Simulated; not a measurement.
# Cu3AsSe4 (I-42m): further runs, part 2 of 2

### Step 3. Projected density of states, PBEsol+U

The input, input.yaml:

```yaml
crystal:
  lattice:
    - [-2.77973966, 2.77973966, 5.5250846]
    - [2.77973966, -2.77973966, 5.5250846]
    - [2.77973966, 2.77973966, -5.5250846]
  atoms:
    - { symbol: Se, position: [0.61739723, 0.61739723, 0.49248527] }
    - { symbol: Se, position: [0.38260277, 0.87508804, 0.0] }
    - { symbol: Se, position: [0.12491196, 0.12491196, 0.50751473] }
    - { symbol: Se, position: [0.87508804, 0.38260277, 0.0] }
    - { symbol: As, position: [0.0, 0.0, 0.0] }
    - { symbol: Cu, position: [0.5, 0.5, 0.0] }
    - { symbol: Cu, position: [0.75, 0.25, 0.5] }
    - { symbol: Cu, position: [0.25, 0.75, 0.5] }
hamiltonian:
  xc: pbesol
  pseudopotentials: { kind: paw }
  hubbard: { sites: [{ species: Cu, l: d, u_eff: 1.0 }] }
kpoints:
  mp_grid: { grid: [7, 7, 7] }
scf:
  occupations: { method: fermi_dirac, width: 0.05 }
  n_extra_bands: 20
output:
  forces: true
  stress: true
  eigenvalues: true
  dos: { projected: true, de: 0.05, nscf_kmesh: { grid: [11, 11, 11] } }
```

Potentials or basis: built-in PAW.

Launch:

```console
$ dft run input.yaml --threads 4 --pin off --max-ram 11264MiB --backend cpu --events-out ev --progress --plain --runs-dir out
```

Log:

```text
Warning: RAYON_NUM_THREADS=4 ignored (pool sized by the plan → 4); use --threads N
Se: projections on atomic orbitals take those of the free atom [Ar] 3d10 4s2 4p4, of charge +0.00 (hamiltonian.pseudopotentials.projection_atoms); the dataset's partial waves leave at most 2.3e-6 of an orbital's norm unspanned inside its sphere
[... 91 lines left out ...]
  k-point 39: bands = ["-102.5620", "-102.5620", "-102.5465", "-60.1719", "-60.1352", "-60.1352", "-60.1350", "-60.1350", "-60.0529", "-60.0529", "-60.0517", "-60.0517", "-39.1157", "-39.1153", "-39.1152", "-39.1152", "-39.0667", "-39.0665", "-39.0663", "-39.0663", "-39.0583", "-39.0582", "-39.0582", "-39.0581", "-38.9159", "-38.9157", "-38.9156", "-38.9156", "-38.9156", "-38.9154", "-38.9153", "-38.9153", "-27.9563", "-27.9563", "-27.9531", "-27.9484", "-27.9442", "-5.6908", "-4.7477", "-4.2523", "-4.1665", "-1.3045", "3.6225", "3.9051", "3.9656", "4.1913", "4.2615", "4.6934", "5.2055", "5.2091", "5.3045", "5.3166", "5.3977", "5.7803", "6.3554", "6.3850", "6.3992", "6.4329", "6.5669", "6.7098", "6.8092", "7.2048", "7.2776", "7.4410", "7.7210", "7.8384", "7.9638", "8.2593", "9.5864", "10.6632", "10.6969", "10.8755", "12.9502", "13.0879", "13.4835", "13.7690", "14.4170", "14.5288", "16.0262", "16.9183", "17.1689", "17.8063", "17.8722", "18.5272", "19.3486", "19.3798", "20.1893", "20.2394"]
Occupation matrices written to <dir>
```

Run time: 74 s. Hardware: 4 threads of Arm Neoverse V2, shared host; peak memory 2 GiB.

What came out:

| Property | Result |
| --- | --- |
| Free energy | -46276.8045 eV |
| Pressure | -1.2 GPa |
| Largest force | 0.126 eV/Å |
| Band gap on the k mesh | none (metal or under the smearing width) |
| Density of states at the Fermi level | 1.88 states/eV per cell |

Forces on the atoms (eV/Å):
```
Se  -0.069 -0.069 -0.080
Se  -0.069  0.069  0.080
Se   0.069  0.069 -0.080
Se   0.069 -0.069  0.080
As   0.000  0.000  0.000
Cu   0.000  0.000  0.000
Cu   0.000  0.000  0.000
Cu   0.000  0.000  0.000
```

Stress tensor (GPa, compression positive):
```
-1.16  0.00  0.00
 0.00 -1.16  0.00
 0.00  0.00 -1.25
```

Levels at points of the mesh, in eV from the Fermi level:
```
           k point  band 66  band 67  band 68  band 69  band 70  band 71
(0.00, 0.00, 0.00)    -0.49     0.20     0.20     0.20     1.13     2.36
```

States per cell in windows of 1 eV (zero at the Fermi level; states under -8 eV left out):
```tsv
from (eV)	total	Cu 3d	Se 4p	As 4p	Cu 4s	Se 4s	As 4s
-8.0	0.00	0.00	0.00	0.00	0.00	0.00	0.00
-7.0	0.43	0.01	0.26	0.09	0.05	0.00	0.00
-6.0	5.61	0.53	3.34	1.12	0.51	0.07	0.00
-5.0	7.71	2.08	4.42	0.55	0.52	0.08	0.01
-4.0	8.75	4.84	3.70	0.08	0.03	0.01	0.02
-3.0	17.89	16.14	0.93	0.30	0.11	0.19	0.08
-2.0	7.46	4.05	2.72	0.20	0.10	0.17	0.03
-1.0	4.23	1.50	2.39	0.09	0.03	0.04	0.04
0.0	1.93	0.31	1.27	0.03	0.01	0.02	0.23
1.0	2.20	0.07	0.66	0.97	0.09	0.12	0.00
2.0	3.80	0.11	1.34	1.65	0.14	0.17	0.01
3.0	0.81	0.01	0.13	0.02	0.31	0.06	0.01
4.0	4.68	0.03	0.71	0.09	1.35	0.13	0.00
5.0	5.02	0.03	0.46	0.08	0.58	0.04	0.00
6.0	4.24	0.02	0.27	0.03	0.46	0.03	0.00
7.0	5.05	0.01	0.21	0.05	0.32	0.02	0.00
```

Eigenvalues of the final occupation matrices:
```tsv
site	spin	trace	eigenvalues
site 1	1	4.89	0.97 0.97 0.97 0.97 0.99
site 2	1	4.88	0.96 0.97 0.97 0.99 0.99
site 3	1	4.88	0.96 0.97 0.97 0.99 0.99
```

Caveat: the run has no spin polarisation; U without spin polarisation on a metal has little footing; the PAW data sets come from PBE, with cores solved anew for the run's functional, which leaves a small shift of forces and pressure; the density of states is complete only up to the lowest level of the last band computed.

### Step 4. Projected density of states, PBEsol+U

Changes to input.yaml since step 3:

```diff
@@ -17,3 +17,3 @@
   pseudopotentials: { kind: paw }
-  hubbard: { sites: [{ species: Cu, l: d, u_eff: 1.0 }] }
+  hubbard: { sites: [{ species: Cu, l: d, u_eff: 2.0 }] }
 kpoints:
```

Launch:

```console
$ dft run input.yaml --threads 4 --pin off --max-ram 11264MiB --backend cpu --events-out ev --progress --plain --runs-dir out
```

It took 72 s on 4 threads of Arm Neoverse V2, shared host; peak memory 2 GiB.

It converged, with:

```yaml
Free_energy: -46276.4841 eV
Pressure: -1.2 GPa
Largest_force: 0.028 eV/Å
Band_gap_on_the_k_mesh: none (metal or under the smearing width)
Density_of_states_at_the_Fermi_level: 1.68 states/eV per cell
```

Forces in eV/Å, atoms in the order of the input:
```
Se   0.000  0.000 -0.028
Se   0.000  0.000  0.028
Se   0.000  0.000 -0.028
Se   0.000  0.000  0.028
As   0.000  0.000  0.000
Cu   0.000  0.000  0.000
Cu   0.000  0.000  0.000
Cu   0.000  0.000  0.000
```

Stress tensor (GPa, compression positive):
```
-1.15  0.00  0.00
 0.00 -1.15  0.00
 0.00  0.00 -1.26
```

Levels at points of the mesh, in eV from the Fermi level:
```
           k point  band 64  band 65  band 66  band 67  band 68  band 69  band 70  band 71  band 72  band 73
(0.00, 0.00, 0.00)    -2.16    -1.96    -0.45     0.18     0.18     0.19     1.19     2.42     2.42     2.88
```

States per cell in windows of 0.5 eV (zero at the Fermi level; states under -8 eV left out):
| from (eV) | total | Cu 3d | Se 4p | As 4p | Cu 4s | Se 4s | As 4s |
| --- | --- | --- | --- | --- | --- | --- | --- |
| -8.0 | 0.00 | 0.00 | 0.00 | 0.00 | 0.00 | 0.00 | 0.00 |
| -7.5 | 0.00 | 0.00 | 0.00 | 0.00 | 0.00 | 0.00 | 0.00 |
| -7.0 | 0.00 | 0.00 | 0.00 | 0.00 | 0.00 | 0.00 | 0.00 |
| -6.5 | 0.04 | 0.00 | 0.03 | 0.01 | 0.01 | 0.00 | 0.00 |
| -6.0 | 2.64 | 0.20 | 1.57 | 0.58 | 0.25 | 0.02 | 0.00 |
| -5.5 | 3.19 | 0.45 | 1.83 | 0.59 | 0.25 | 0.04 | 0.00 |
| -5.0 | 2.93 | 0.54 | 1.67 | 0.33 | 0.33 | 0.03 | 0.00 |
| -4.5 | 5.71 | 2.53 | 2.74 | 0.18 | 0.19 | 0.03 | 0.00 |
| -4.0 | 7.49 | 4.29 | 3.03 | 0.08 | 0.05 | 0.00 | 0.00 |
| -3.5 | 1.69 | 1.43 | 0.15 | 0.03 | 0.01 | 0.01 | 0.05 |
| -3.0 | 12.35 | 11.61 | 0.37 | 0.15 | 0.07 | 0.05 | 0.03 |
| -2.5 | 4.95 | 3.63 | 0.80 | 0.19 | 0.06 | 0.18 | 0.01 |
| -2.0 | 3.34 | 1.78 | 1.23 | 0.10 | 0.05 | 0.09 | 0.01 |
| -1.5 | 3.26 | 1.34 | 1.63 | 0.08 | 0.05 | 0.06 | 0.02 |
| -1.0 | 2.47 | 0.83 | 1.43 | 0.06 | 0.03 | 0.03 | 0.02 |
| -0.5 | 1.85 | 0.56 | 1.16 | 0.04 | 0.01 | 0.01 | 0.02 |
| 0.0 | 1.07 | 0.16 | 0.71 | 0.02 | 0.01 | 0.01 | 0.12 |
| 0.5 | 1.01 | 0.13 | 0.69 | 0.01 | 0.01 | 0.01 | 0.14 |
| 1.0 | 0.08 | 0.00 | 0.02 | 0.04 | 0.00 | 0.00 | 0.00 |
| 1.5 | 1.16 | 0.03 | 0.34 | 0.51 | 0.05 | 0.07 | 0.00 |
| 2.0 | 3.23 | 0.08 | 1.07 | 1.41 | 0.14 | 0.17 | 0.01 |
| 2.5 | 1.39 | 0.04 | 0.54 | 0.61 | 0.03 | 0.04 | 0.00 |
| 3.0 | 0.21 | 0.00 | 0.07 | 0.06 | 0.04 | 0.01 | 0.00 |
| 3.5 | 0.31 | 0.00 | 0.05 | 0.01 | 0.13 | 0.03 | 0.00 |
| 4.0 | 1.52 | 0.01 | 0.23 | 0.02 | 0.54 | 0.07 | 0.00 |
| 4.5 | 2.71 | 0.02 | 0.41 | 0.05 | 0.78 | 0.07 | 0.00 |
| 5.0 | 2.39 | 0.02 | 0.28 | 0.06 | 0.40 | 0.03 | 0.00 |
| 5.5 | 2.57 | 0.02 | 0.22 | 0.04 | 0.28 | 0.02 | 0.00 |
| 6.0 | 2.49 | 0.01 | 0.20 | 0.02 | 0.32 | 0.01 | 0.00 |
| 6.5 | 1.86 | 0.01 | 0.10 | 0.01 | 0.18 | 0.01 | 0.00 |
| 7.0 | 2.66 | 0.01 | 0.12 | 0.02 | 0.18 | 0.01 | 0.00 |
| 7.5 | 2.23 | 0.01 | 0.09 | 0.02 | 0.14 | 0.01 | 0.00 |

Eigenvalues of the final occupation matrices:
| site | spin | trace | eigenvalues |
| --- | --- | --- | --- |
| site 1 | 1 | 4.90 | 0.98 0.98 0.98 0.98 0.99 |
| site 2 | 1 | 4.89 | 0.96 0.98 0.98 0.99 0.99 |
| site 3 | 1 | 4.89 | 0.96 0.98 0.98 0.99 0.99 |

Caveat: the run has no spin polarisation; U without spin polarisation on a metal has little footing; the PAW data sets come from PBE, with cores solved anew for the run's functional, which leaves a small shift of forces and pressure; the density of states is complete only up to the lowest level of the last band computed.

### Step 5. Overview

| level | U | hubbard projectors | double counting | gap on the mesh (eV) | pressure (GPa) | largest force (eV/Å) |
| --- | --- | --- | --- | --- | --- | --- |
| PBEsol | - | - | - | none | -1.1 | 0.24 |
| PBEsol+U | Cu d U = 1 eV | ortho-atomic (the default) | fll (the default) | none | -1.2 | 0.13 |
| PBEsol+U | Cu d U = 2 eV | ortho-atomic (the default) | fll (the default) | none | -1.2 | 0.03 |

Alike in all rows: task projected density of states; potentials or basis built-in PAW; no spin polarisation; cell as given; k mesh 7 × 7 × 7; cutoff (eV) 420; smearing fermi-dirac 0.05 eV.

Every run on the cell as given and a fine mesh finds a metal.

Caveats: the run has no spin polarisation; the PAW data sets come from PBE, with cores solved anew for the run's functional, which leaves a small shift of forces and pressure; the density of states is complete only up to the lowest level of the last band computed; U without spin polarisation on a metal has little footing (some runs).

Absolute energies hang on the potentials; compare differences alone.
